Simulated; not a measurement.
# Structure relaxation of Sr2TlCuO5

Theory: DFT PBE, scalar-relativistic, plane waves, PAW. Cutoff 420 eV, Γ-centred k mesh, Gaussian smearing, no spin polarisation in the final step.

A relaxed cell is given with its space group left out.

```xyz
9
Lattice="3.7356 0.0000 0.0000 0.0000 3.7356 0.0000 0.0000 0.0000 9.0866" Properties=species:S:1:pos:R:3 pbc="T T T"
Sr    1.8678    1.8678    2.6031
Sr    1.8678    1.8678    6.4835
Tl    0.0000    0.0000    0.0000
Cu    0.0000    0.0000    4.5433
O     0.0000    0.0000    2.1022
O     0.0000    0.0000    6.9844
O     0.0000    1.8678    4.5433
O     1.8678    1.8678    0.0000
O     1.8678    0.0000    4.5433
```

Energies over the elements count from the elements' standard structures at the same level (O₂ as a molecule), with no empirical corrections.

(1) What space group does it have?

(2) What is its formation energy per atom?

(3) Is it a metal?

Answers

(1) P4/mmm (No. 123). Conventional cell: a = 3.736 Å, c = 9.087 Å. Sr is coordinated by 9 O at 2.60–2.69 Å; Tl has 2 O at 2.10 Å and 4 O at 2.64 Å; Cu is coordinated by 4 O at 1.87 Å and 2 O at 2.44 Å; O on Wyckoff site g (2 atoms of the primitive cell) has 1 Tl at 2.10 Å (next Cu at 2.44 Å).

(2) -1.58 eV/atom.

(3) Yes, bands cross the Fermi level on the 10×10×4 mesh.

The final run used a 10×10×4 mesh on its 9-atom cell and 0.10 eV smearing. For metals, differences of a few meV/atom aren't resolved. Spin–orbit coupling is left out.

Cost: 2 runs of about 2.7 core-minutes in all, on Arm Neoverse V1 (shared hosts).